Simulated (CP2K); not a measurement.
GaAs:

```xyz
2
Lattice="3.9978 0.0000 0.0000 1.9989 3.4622 0.0000 1.9989 1.1541 3.2642" Properties=species:S:1:pos:R:3 pbc="T T T"
As    5.9967    3.4622    2.4481
Ga    0.0000    0.0000    0.0000
```

Base run:

- Program: CP2K 2026.2
- Functional: PBE
- Potentials or basis: POTENTIAL_UZH As GTH-PBE-q5, Ga GTH-PBE-q13; TZVP-MOLOPT-PBE-GTH basis
- Density cutoff: 6123 eV
- k mesh: 8 × 8 × 8
- Occupations: fermi-dirac, width 0.05 eV
- Spin: no spin polarisation

Its results: band gap on the k mesh 0.48 eV, direct; pressure 4.0 GPa.

Question: The run is repeated on the same cell with these changes: functional from PBE to PBEsol; occupations from fermi-dirac, width 0.05 eV to fermi-dirac, width 0.0259 eV. What comes out?

Answer: Band gap on the k mesh 0.38 eV, direct; pressure 1.7 GPa.

Caveats: the basis of atomic orbitals isn't converged, which shifts pressures, moduli and gaps; the run breaks the cell's symmetry a little (some runs); the potentials were made for another functional, which shifts forces and pressure (some runs).

Not every run made on this cell is shown here.

Wall times with 2 atoms in the input: PBEsol band structure, 33 s on 2 threads; PBE single point, 44 s on one thread. They ran on Arm Neoverse V1. Launch command of the longer: `OMP_NUM_THREADS=1 cp2k.psmp -i gaas_scf.inp -o gaas_scf.out`. The times give a sense of scale, and aren't a controlled comparison. The hosts were shared with other jobs.
